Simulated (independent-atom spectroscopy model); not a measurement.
## LuAlO₃: neutron scattering length density

Material: LuAlO₃, density 8.217 g/cm³ (from a DFT-relaxed cell). Calculated from tabulated bound coherent scattering lengths (real part) and cross sections, with absorption scaled as 1/v; nuclear scattering only. The compound holds a resonant absorber, so the scattering length and the 1/v rule are uncertain.

Input settings:

```yaml
task: "neutron"
elements: ["Lu", "Al", "O"]
counts: [1, 1, 3]
density: 8.217   # g/cm^3
wavelength: 4.0   # A
hydrogen: "none present"
```

Wavelength 4 Å.

* Scattering length density: 5.56 × 10⁻⁶ Å⁻²
* Critical q: 0.0167 Å⁻¹
* Absorption coefficient: 3.27 cm⁻¹
* Incoherent coefficient: 0.0140 cm⁻¹
* N × coherent cross section (no crystal structure): 0.410 cm⁻¹
* 1/e length, absorption and incoherent: 3.05 mm
* X-ray scattering length density at Cu Kα (rₑNΣf₁, Henke): 56.7 × 10⁻⁶ Å⁻²
